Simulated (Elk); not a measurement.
# BeTe under changes of volume

One of the cells (21.254 Å³/atom); the others are scaled copies at fixed shape and fractional positions:

```
CELL_PARAMETERS angstrom
0.00000 2.77000 2.77000
2.77000 0.00000 2.77000
2.77000 2.77000 0.00000
ATOMIC_POSITIONS crystal
Te 0.75000 0.75000 0.75000
Be 0.00000 0.00000 0.00000
```

- Program: Elk 11.2.3 (patched build)
- Functional: PBEsol
- Potentials or basis: APW+lo converged
- rgkmax: 10
- k mesh: 8 × 8 × 8
- Occupations: fermi-dirac, width 0.05 eV
- Spin: no spin polarisation

| volume (Å³/atom) | energy over the lowest point (meV/atom) | gap on the mesh (eV) |
| --- | --- | --- |
| 19.979 | 41.72 | 1.58 |
| 20.404 | 25.24 | 1.64 |
| 20.829 | 13.22 | 1.69 |
| 21.254 | ? | ? |
| 21.679 | 0.95 | 1.80 |
| 22.104 | 0.00 | 1.84 |
| 22.529 | 2.08 | 1.89 |

**Question.** What does the run at 21.254 Å³/atom give?

**Answer.** Energy over the lowest point 5.25 meV/atom; gap on the mesh 1.75 eV.

Worked out: A Birch-Murnaghan fit of order 3 (a polynomial in V^(-2/3)) to the other rows has its minimum at 22.02 Å³/atom with B0 = V·E''(V) = 60 GPa and B' = 3.9. It gives 5.25 meV/atom at 21.254 Å³/atom, against the run's 5.25. A straight line through the other rows of the gap, of slope 2.57 eV per unit of ln V, gives 1.74 eV, against the run's 1.75.

Energies are extrapolated to zero smearing.

Caveats: spin-orbit coupling is left out, which moves the levels of the heavy elements; some core charge leaks from the spheres.

A mesh can miss the band edges.

Timing: 7 timed runs behind this (PBEsol equation of state; inputs of 2 atoms) needed 79 to 98 s of wall time each (median 89 s), on 4 threads of Arm Neoverse V1. Launch command: `OMP_NUM_THREADS=4 elk`. The hosts were shared, so the times are rough.
